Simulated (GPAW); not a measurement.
# BaTaO3 (Pm-3m) in GPAW: a series of runs

Aim: see how the results for BaTaO3 move with the level of theory and the settings. Levels: PBEsol+D3(BJ)+ATM, PBEsol+D4. Tasks: relaxation of cell and atoms.

Everything below comes from runs of GPAW 26.7.0. Logs are shortened: lines on timing, memory, paths and dates and some standing lists are left out, and cuts for length are marked. The log counts tension as positive stress, the text compression.

## Step 1: The structure

It takes space group Pm-3m (No. 221, cubic). Conventional cell: a = 4.131 Å, b = 4.131 Å, c = 4.131 Å, α = 90.00°, β = 90.00°, γ = 90.00°. Ta (site symmetry m-3m) has 6 O at 2.07 Å as nearest neighbours. Ba (site symmetry m-3m) is surrounded by 12 O at 2.92 Å. O (site symmetry 4/mmm) has 2 Ta at 2.07 Å as nearest neighbours.

The cell comes from a database or a generator and needn't be the stable form of this composition.

## Step 2: Relaxation of cell and atoms, PBEsol+D3(BJ)+ATM

File run.py:

```python
from ase import Atoms
from ase.calculators.mixing import SumCalculator
from ase.filters import FrechetCellFilter
from ase.io import write
from ase.optimize import BFGS
from dftd3.ase import DFTD3
from gpaw import GPAW, PW, setup_paths

setup_paths.insert(0, '.')

atoms = Atoms(['Ta', 'Ba', 'O', 'O', 'O'],
              cell=[[4.130846, 0.0, 0.0],
                    [0.0, 4.130846, 0.0],
                    [0.0, 0.0, 4.130846]],
              scaled_positions=[[0.5, 0.5, 0.5],
                                [0.0, 0.0, 0.0],
                                [0.5, 0.5, 0.0],
                                [0.5, 0.0, 0.5],
                                [0.0, 0.5, 0.5]],
              pbc=True)

calc = GPAW(mode=PW(800),
            xc='PBEsol',
            kpts={'size': (6, 6, 6), 'gamma': True},
            occupations={'name': 'fermi-dirac', 'width': 0.05},
            nbands=37,
            convergence={'density': 1e-05, 'forces': 0.0001},
            maxiter=150,
            txt='gpaw.txt')
atoms.calc = SumCalculator([calc, DFTD3(damping='d3bj', params_tweaks=dict(method='pbesol', atm=True))])
opt = BFGS(FrechetCellFilter(atoms), trajectory='relax.traj', logfile='-')
done = opt.run(fmax=0.02, steps=60)
calc.write('gs.gpw')
write('result.traj', atoms)
print('Converged:', done)
print('Cell:', atoms.cell.cellpar().round(4))
print('Volume:', round(atoms.get_volume(), 4))
print(atoms.get_scaled_positions().round(5))
```

Potentials or basis: PAW data sets generated in the run's folder for this functional, pw.

Run with:

```console
$ gpaw-setup -f PBEsol Ba O Ta
$ OMP_NUM_THREADS=1 python run.py
```

gpaw.txt:

```text
__  _  _
 | _ |_)|_||  |
 |__||  | ||/\| - 26.7.0

Input parameters:
  mode=PW(ecut=800.0),
  convergence={'density': 1e-05, 'forces': 0.0001},
  kpts=MonkhorstPack(size=(6, 6, 6), gamma=True),
  maxiter=150,
  nbands=37,
  occupations=Occupations(name='fermi-dirac', width=0.05),
  xc=XC(name='PBEsol')

Diagonalizing LCAO Hamiltonian
Converting LCAO to pw mode
    .---------.
   /|         |
  / |         |
 *  |         |
 |O |  Ta     |
 |  .---------.
 | /  O      /
 |/    O    /
 Ba--------*

Atoms  # Å, Bohr magnetons
|   | symbol |        x |        y |        z |    initial magnetic moments |
|---|--------|----------|----------|----------|-----------------------------|
| 0 |     Ta | 2.065423 | 2.065423 | 2.065423 | ( 0.0000,  0.0000,  0.0000) |
| 1 |     Ba | 0.000000 | 0.000000 | 0.000000 | ( 0.0000,  0.0000,  0.0000) |
| 2 |      O | 2.065423 | 2.065423 | 0.000000 | ( 0.0000,  0.0000,  0.0000) |
| 3 |      O | 2.065423 | 0.000000 | 2.065423 | ( 0.0000,  0.0000,  0.0000) |
| 4 |      O | 0.000000 | 2.065423 | 2.065423 | ( 0.0000,  0.0000,  0.0000) |

Unit cell  # Å
| periodic |        x |        y |        z |  lengths |    angles |
|----------|----------|----------|----------|----------|-----------|
|      yes | 4.130846 | 0.000000 | 0.000000 | 4.130846 | 90.000000 |
|      yes | 0.000000 | 4.130846 | 0.000000 | 4.130846 | 90.000000 |
|      yes | 0.000000 | 0.000000 | 4.130846 | 4.130846 | 90.000000 |

Number of symmetries: 48
Symmetry operations  # r_c * U_cc + t_c -> r_c
|    | kind |            matrix            |
|----|------|------------------------------|
|  0 |  E   |  1, 0, 0,  0, 1, 0,  0, 0, 1 |
|  1 |  σ   |  1, 0, 0,  0, 1, 0,  0, 0,-1 |
|  2 |  σ   |  1, 0, 0,  0, 0, 1,  0, 1, 0 |
|  3 |  C4  |  1, 0, 0,  0, 0, 1,  0,-1, 0 |
|  4 |  C4  |  1, 0, 0,  0, 0,-1,  0, 1, 0 |
|  5 |  σ   |  1, 0, 0,  0, 0,-1,  0,-1, 0 |
|  6 |  σ   |  1, 0, 0,  0,-1, 0,  0, 0, 1 |
|  7 |  C2  |  1, 0, 0,  0,-1, 0,  0, 0,-1 |
|  8 |  σ   |  0, 1, 0,  1, 0, 0,  0, 0, 1 |
|  9 |  C2  |  0, 1, 0,  1, 0, 0,  0, 0,-1 |
| 10 |  C3  |  0, 1, 0,  0, 0, 1,  1, 0, 0 |
| 11 |  S6  |  0, 1, 0,  0, 0, 1, -1, 0, 0 |
| 12 |  S6  |  0, 1, 0,  0, 0,-1,  1, 0, 0 |
| 13 |  C3  |  0, 1, 0,  0, 0,-1, -1, 0, 0 |
[... 253 lines left out ...]
Stress tensor  # eV/Ang^3
|        x |        y |        z |
|----------|----------|----------|
| 0.043103 | 0.000000 | 0.000000 |
| 0.000000 | 0.043103 | 0.000000 |
| 0.000000 | 0.000000 | 0.043103 |

Forces  # eV/Ang
|       x |       y |       z |
|---------|---------|---------|
| 0.00000 | 0.00000 | 0.00000 |  # Ta   0
| 0.00000 | 0.00000 | 0.00000 |  # Ba   1
| 0.00000 | 0.00000 | 0.00000 |  # O    2
| 0.00000 | 0.00000 | 0.00000 |  # O    3
| 0.00000 | 0.00000 | 0.00000 |  # O    4

Interpolating wave functions to new cell

         O    Ta
            O
              O
       Ba

Atoms  # Å, Bohr magnetons
|   | symbol |        x |        y |        z |    initial magnetic moments |
|---|--------|----------|----------|----------|-----------------------------|
| 0 |     Ta | 2.060431 | 2.060431 | 2.060431 | ( 0.0000,  0.0000,  0.0000) |
| 1 |     Ba | 0.000000 | 0.000000 | 0.000000 | ( 0.0000,  0.0000,  0.0000) |
| 2 |      O | 2.060431 | 2.060431 | 0.000000 | ( 0.0000,  0.0000,  0.0000) |
| 3 |      O | 2.060431 | 0.000000 | 2.060431 | ( 0.0000,  0.0000,  0.0000) |
| 4 |      O | 0.000000 | 2.060431 | 2.060431 | ( 0.0000,  0.0000,  0.0000) |

Unit cell  # Å
| periodic |        x |         y |         z |  lengths |    angles |
|----------|----------|-----------|-----------|----------|-----------|
|      yes | 4.120861 |  0.000000 |  0.000000 | 4.120861 | 90.000000 |
|      yes | 0.000000 |  4.120861 | -0.000000 | 4.120861 | 90.000000 |
|      yes | 0.000000 | -0.000000 |  4.120861 | 4.120861 | 90.000000 |

Number of symmetries: 48
Symmetry operations  # r_c * U_cc + t_c -> r_c
|    | kind |            matrix            |
|----|------|------------------------------|
|  0 |  E   |  1, 0, 0,  0, 1, 0,  0, 0, 1 |
|  1 |  σ   |  1, 0, 0,  0, 1, 0,  0, 0,-1 |
|  2 |  σ   |  1, 0, 0,  0, 0, 1,  0, 1, 0 |
|  3 |  C4  |  1, 0, 0,  0, 0, 1,  0,-1, 0 |
|  4 |  C4  |  1, 0, 0,  0, 0,-1,  0, 1, 0 |
|  5 |  σ   |  1, 0, 0,  0, 0,-1,  0,-1, 0 |
|  6 |  σ   |  1, 0, 0,  0,-1, 0,  0, 0, 1 |
|  7 |  C2  |  1, 0, 0,  0,-1, 0,  0, 0,-1 |
|  8 |  σ   |  0, 1, 0,  1, 0, 0,  0, 0, 1 |
|  9 |  C2  |  0, 1, 0,  1, 0, 0,  0, 0,-1 |
| 10 |  C3  |  0, 1, 0,  0, 0, 1,  1, 0, 0 |
| 11 |  S6  |  0, 1, 0,  0, 0, 1, -1, 0, 0 |
| 12 |  S6  |  0, 1, 0,  0, 0,-1,  1, 0, 0 |
| 13 |  C3  |  0, 1, 0,  0, 0,-1, -1, 0, 0 |
[... 243 lines left out ...]
|         29 |        16.363 |     0.000 |
|         30 |        16.363 |     0.000 |
|        ... |               |           |
|         36 |        26.654 |     0.000 |

No gap
No difference between direct/indirect transitions

Stress tensor  # eV/Ang^3
|         x |         y |        z |
|-----------|-----------|----------|
|  0.035611 | -0.000000 | 0.000000 |
| -0.000000 |  0.035611 | 0.000000 |
|  0.000000 |  0.000000 | 0.035611 |

Forces  # eV/Ang
|        x |        y |        z |
|----------|----------|----------|
| -0.00000 | -0.00000 | -0.00000 |  # Ta   0
|  0.00000 |  0.00000 |  0.00000 |  # Ba   1
|  0.00000 |  0.00000 | -0.00000 |  # O    2
|  0.00000 | -0.00000 |  0.00000 |  # O    3
| -0.00000 |  0.00000 |  0.00000 |  # O    4

Interpolating wave functions to new cell

         O    Ta
            O
              O
       Ba

Atoms  # Å, Bohr magnetons
|   | symbol |        x |         y |         z |    initial magnetic moments |
|---|--------|----------|-----------|-----------|-----------------------------|
| 0 |     Ta | 2.026562 |  2.026562 |  2.026562 | ( 0.0000,  0.0000,  0.0000) |
| 1 |     Ba | 0.000000 |  0.000000 | -0.000000 | ( 0.0000,  0.0000,  0.0000) |
| 2 |      O | 2.026562 |  2.026562 | -0.000000 | ( 0.0000,  0.0000,  0.0000) |
| 3 |      O | 2.026562 | -0.000000 |  2.026562 | ( 0.0000,  0.0000,  0.0000) |
| 4 |      O | 0.000000 |  2.026562 |  2.026562 | ( 0.0000,  0.0000,  0.0000) |

Unit cell  # Å
| periodic |         x |         y |         z |  lengths |    angles |
|----------|-----------|-----------|-----------|----------|-----------|
|      yes |  4.053124 |  0.000000 |  0.000000 | 4.053124 | 90.000000 |
|      yes |  0.000000 |  4.053124 | -0.000000 | 4.053124 | 90.000000 |
|      yes | -0.000000 | -0.000000 |  4.053124 | 4.053124 | 90.000000 |

Number of symmetries: 48
Symmetry operations  # r_c * U_cc + t_c -> r_c
|    | kind |            matrix            |
|----|------|------------------------------|
|  0 |  E   |  1, 0, 0,  0, 1, 0,  0, 0, 1 |
|  1 |  σ   |  1, 0, 0,  0, 1, 0,  0, 0,-1 |
|  2 |  σ   |  1, 0, 0,  0, 0, 1,  0, 1, 0 |
|  3 |  C4  |  1, 0, 0,  0, 0, 1,  0,-1, 0 |
|  4 |  C4  |  1, 0, 0,  0, 0,-1,  0, 1, 0 |
|  5 |  σ   |  1, 0, 0,  0, 0,-1,  0,-1, 0 |
|  6 |  σ   |  1, 0, 0,  0,-1, 0,  0, 0, 1 |
|  7 |  C2  |  1, 0, 0,  0,-1, 0,  0, 0,-1 |
|  8 |  σ   |  0, 1, 0,  1, 0, 0,  0, 0, 1 |
|  9 |  C2  |  0, 1, 0,  1, 0, 0,  0, 0,-1 |
| 10 |  C3  |  0, 1, 0,  0, 0, 1,  1, 0, 0 |
| 11 |  S6  |  0, 1, 0,  0, 0, 1, -1, 0, 0 |
| 12 |  S6  |  0, 1, 0,  0, 0,-1,  1, 0, 0 |
| 13 |  C3  |  0, 1, 0,  0, 0,-1, -1, 0, 0 |
[... 244 lines left out ...]
|         29 |        17.267 |     0.000 |
|         30 |        17.267 |     0.000 |
|        ... |               |           |
|         36 |        27.781 |     0.000 |

No gap
No difference between direct/indirect transitions

Stress tensor  # eV/Ang^3
|         x |         y |         z |
|-----------|-----------|-----------|
| -0.023084 | -0.000000 |  0.000000 |
| -0.000000 | -0.023084 | -0.000000 |
|  0.000000 | -0.000000 | -0.023084 |

Forces  # eV/Ang
|        x |        y |        z |
|----------|----------|----------|
| -0.00000 | -0.00000 |  0.00000 |  # Ta   0
|  0.00000 | -0.00000 |  0.00000 |  # Ba   1
|  0.00000 | -0.00000 | -0.00000 |  # O    2
|  0.00000 | -0.00000 |  0.00000 |  # O    3
| -0.00000 | -0.00000 | -0.00000 |  # O    4

Interpolating wave functions to new cell

         O    Ta
            O
              O
       Ba

Atoms  # Å, Bohr magnetons
|   | symbol |        x |         y |         z |    initial magnetic moments |
|---|--------|----------|-----------|-----------|-----------------------------|
| 0 |     Ta | 2.028990 |  2.028990 |  2.028990 | ( 0.0000,  0.0000,  0.0000) |
| 1 |     Ba | 0.000000 |  0.000000 | -0.000000 | ( 0.0000,  0.0000,  0.0000) |
| 2 |      O | 2.028990 |  2.028990 | -0.000000 | ( 0.0000,  0.0000,  0.0000) |
| 3 |      O | 2.028990 | -0.000000 |  2.028990 | ( 0.0000,  0.0000,  0.0000) |
| 4 |      O | 0.000000 |  2.028990 |  2.028990 | ( 0.0000,  0.0000,  0.0000) |

Unit cell  # Å
| periodic |         x |         y |         z |  lengths |    angles |
|----------|-----------|-----------|-----------|----------|-----------|
|      yes |  4.057979 |  0.000000 |  0.000000 | 4.057979 | 90.000000 |
|      yes |  0.000000 |  4.057979 | -0.000000 | 4.057979 | 90.000000 |
|      yes | -0.000000 | -0.000000 |  4.057979 | 4.057979 | 90.000000 |

Number of symmetries: 48
Symmetry operations  # r_c * U_cc + t_c -> r_c
|    | kind |            matrix            |
|----|------|------------------------------|
|  0 |  E   |  1, 0, 0,  0, 1, 0,  0, 0, 1 |
|  1 |  σ   |  1, 0, 0,  0, 1, 0,  0, 0,-1 |
|  2 |  σ   |  1, 0, 0,  0, 0, 1,  0, 1, 0 |
|  3 |  C4  |  1, 0, 0,  0, 0, 1,  0,-1, 0 |
|  4 |  C4  |  1, 0, 0,  0, 0,-1,  0, 1, 0 |
|  5 |  σ   |  1, 0, 0,  0, 0,-1,  0,-1, 0 |
|  6 |  σ   |  1, 0, 0,  0,-1, 0,  0, 0, 1 |
|  7 |  C2  |  1, 0, 0,  0,-1, 0,  0, 0,-1 |
|  8 |  σ   |  0, 1, 0,  1, 0, 0,  0, 0, 1 |
|  9 |  C2  |  0, 1, 0,  1, 0, 0,  0, 0,-1 |
| 10 |  C3  |  0, 1, 0,  0, 0, 1,  1, 0, 0 |
| 11 |  S6  |  0, 1, 0,  0, 0, 1, -1, 0, 0 |
| 12 |  S6  |  0, 1, 0,  0, 0,-1,  1, 0, 0 |
| 13 |  C3  |  0, 1, 0,  0, 0,-1, -1, 0, 0 |
[... 243 lines left out ...]
|         29 |        17.201 |     0.000 |
|         30 |        17.201 |     0.000 |
|        ... |               |           |
|         36 |        27.698 |     0.000 |

No gap
No difference between direct/indirect transitions

Stress tensor  # eV/Ang^3
|         x |         y |         z |
|-----------|-----------|-----------|
| -0.018401 | -0.000000 |  0.000000 |
| -0.000000 | -0.018401 | -0.000000 |
|  0.000000 | -0.000000 | -0.018401 |

Forces  # eV/Ang
|        x |        y |        z |
|----------|----------|----------|
|  0.00000 | -0.00000 |  0.00000 |  # Ta   0
| -0.00000 |  0.00000 |  0.00000 |  # Ba   1
|  0.00000 | -0.00000 |  0.00000 |  # O    2
|  0.00000 |  0.00000 | -0.00000 |  # O    3
|  0.00000 | -0.00000 |  0.00000 |  # O    4

# Writing to gs.gpw (mode='')
```

Run time: 2.4 min. Hardware: 1 thread of Arm Neoverse V2, shared host; peak memory 0.31 GiB.

What came out:

* Free energy: -45.0827 eV
* Relaxed volume: 13.36 Å³/atom
* Relaxed cell: a = 4.058 Å, b = 4.058 Å, c = 4.058 Å, α = 90.00°, β = 90.00°, γ = 90.00°
* Space group after relaxing (to 0.05 Å): Pm-3m (No. 221)
* Energy gained by relaxing: 22.7 meV/atom
* Ionic steps: 4
* Pressure after relaxing: 0.0 GPa
* Band gap on the k mesh: none (metal or under the smearing width)
* Dispersion energy per atom: -0.259 eV

The path:
```tsv
step	energy change (eV)	largest force (eV/Å)	pressure (GPa)	volume (Å³)
1	0.0000	0.0000	-9.63	70.49
2	-0.0285	0.0000	-8.46	69.98
3	-0.1130	0.0000	0.69	66.58
4	-0.1137	0.0000	-0.04	66.82
```

Final structure:
```
Ta Ba O
1.0
     4.05798    0.00000    0.00000
     0.00000    4.05798    0.00000
     0.00000    0.00000    4.05798
Ta Ba O
1 1 3
Direct
  0.50000 0.50000 0.50000
  0.00000 0.00000 0.00000
  0.50000 0.50000 0.00000
  0.50000 0.00000 0.50000
  0.00000 0.50000 0.50000
```

Caveat: the real-space grid changes only in steps as the cell moves; an odd number of electrons without spin polarisation forces a metal; a magnetic or distorted state may lie lower; pairwise dispersion overbinds metals, which lowers pressure and volume. Spin-orbit coupling is left out, which matters for the levels of Ba, Ta.

## Step 3: Relaxation of cell and atoms, PBEsol+D4

Changes to run.py since step 2:

```diff
@@ -5,3 +5,3 @@
 from ase.optimize import BFGS
-from dftd3.ase import DFTD3
+from dftd4.ase import DFTD4
 from gpaw import GPAW, PW, setup_paths
@@ -29,3 +29,3 @@
             txt='gpaw.txt')
-atoms.calc = SumCalculator([calc, DFTD3(damping='d3bj', params_tweaks=dict(method='pbesol', atm=True))])
+atoms.calc = SumCalculator([calc, DFTD4(method='pbesol')])
 opt = BFGS(FrechetCellFilter(atoms), trajectory='relax.traj', logfile='-')
```

Potentials or basis: PAW data sets generated in the run's folder for this functional, pw.

Run with:

```console
$ gpaw-setup -f PBEsol Ba O Ta
$ OMP_NUM_THREADS=1 python run.py
```

Wall time 2.5 min (1 thread of Arm Neoverse V2, shared host); peak memory 0.3 GiB.

Results (log left out):

- Free energy: -44.4221 eV
- Relaxed volume: 13.46 Å³/atom
- Relaxed cell: a = 4.068 Å, b = 4.068 Å, c = 4.068 Å, α = 90.00°, β = 90.00°, γ = 90.00°
- Space group after relaxing (to 0.05 Å): Pm-3m (No. 221)
- Energy gained by relaxing: 16.9 meV/atom
- Ionic steps: 4
- Pressure after relaxing: 0.0 GPa
- Band gap on the k mesh: none (metal or under the smearing width)
- Dispersion energy per atom: -0.126 eV

The path:
| step | energy change (eV) | largest force (eV/Å) | pressure (GPa) | volume (Å³) |
| --- | --- | --- | --- | --- |
| 1 | 0.0000 | 0.0000 | -8.29 | 70.49 |
| 2 | -0.0211 | 0.0000 | -7.28 | 70.05 |
| 3 | -0.0841 | 0.0000 | 0.51 | 67.12 |
| 4 | -0.0844 | 0.0000 | -0.03 | 67.30 |

Final structure:
```xyz
5
Lattice="4.0676 0.0000 0.0000 0.0000 4.0676 0.0000 0.0000 0.0000 4.0676" Properties=species:S:1:pos:R:3 pbc="T T T"
Ta    2.0338    2.0338    2.0338
Ba    0.0000    0.0000    0.0000
O     2.0338    2.0338    0.0000
O     2.0338    0.0000    2.0338
O     0.0000    2.0338    2.0338
```

Levels at points of the mesh, in eV from the Fermi level:
| k point | band 16 | band 17 | band 18 | band 19 | band 20 | band 21 | band 22 | band 23 | band 24 | band 25 |
| --- | --- | --- | --- | --- | --- | --- | --- | --- | --- | --- |
| (0.00, 0.00, 0.00) | -5.04 | -5.04 | -4.19 | -4.19 | -4.19 | -1.21 | -1.21 | -1.21 | 1.05 | 1.05 |
| (0.50, 0.00, 0.00) | -5.91 | -5.87 | -5.80 | -4.61 | -4.61 | -0.83 | 1.68 | 1.68 | 3.03 | 3.43 |
| (0.50, 0.50, 0.00) | -6.74 | -5.25 | -4.84 | -4.84 | -4.02 | 1.69 | 1.69 | 2.61 | 3.11 | 4.38 |
| (0.50, 0.50, 0.50) | -6.57 | -6.57 | -3.95 | -3.95 | -3.95 | 2.55 | 2.55 | 2.55 | 3.12 | 3.12 |

Caveat: the real-space grid changes only in steps as the cell moves; an odd number of electrons without spin polarisation forces a metal; a magnetic or distorted state may lie lower; pairwise dispersion overbinds metals, which lowers pressure and volume. Spin-orbit coupling is left out, which matters for the levels of Ba, Ta.
